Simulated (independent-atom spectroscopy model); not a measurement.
Line intensities are computed for a thin foil, without absorption or detector efficiency. Only a fixed set of main lines is modelled (Kα, Kβ; from Sc Lℓ, Lη, Lα, Lβ1-4,6,15, Lγ1-3; from Gd Mα and Mβ, which are rough), and Siegbahn partners within 80 eV are merged at their weighted mean. Lines under 0.5 % are left out. Conditions: 100 keV beam, spectrum up to 20 keV.

Question: Every element of the compound shows at least one peak. Which elements are present, and in what ratio?

```csv
energy (keV),relative intensity
1.902,2.2
1.996,0.65
2.166,58.3
2.257,20.9
2.307,100.0
2.329,4.7
2.367,1.4
2.462,0.52
2.464,6.2
2.664,0.71
3.313,52.2
3.590,6.0
16.521,7.4
16.615,14.1
18.617,3.6
18.952,0.53
```

In this model the signal per atom, relative to the largest, is 1.00 for the peak at 2.166, 0.858 for the peak at 2.307, 0.895 for the peak at 3.313.

Answer: KNbS₂. Assignments: 1.902 Nb Lℓ, 1.996 Nb Lη, 2.166 Nb Lα1,2, 2.257 Nb Lβ1, 2.307 S Kα1,2, 2.329 Nb Lβ3,4, 2.367 Nb Lβ2,15, 2.462 Nb Lγ1, 2.464 S Kβ1,3, 2.664 Nb Lγ2,3, 3.313 K Kα1,2, 3.590 K Kβ1,3, 16.521 Nb Kα2, 16.615 Nb Kα1, 18.617 Nb Kβ1,3, 18.952 Nb Kβ2. Intensity over signal per atom gives Nb 58.3/1.00 ≈ 58, S 100.0/0.858 ≈ 120, K 52.2/0.895 ≈ 58, in the ratio 1 : 2 : 1.
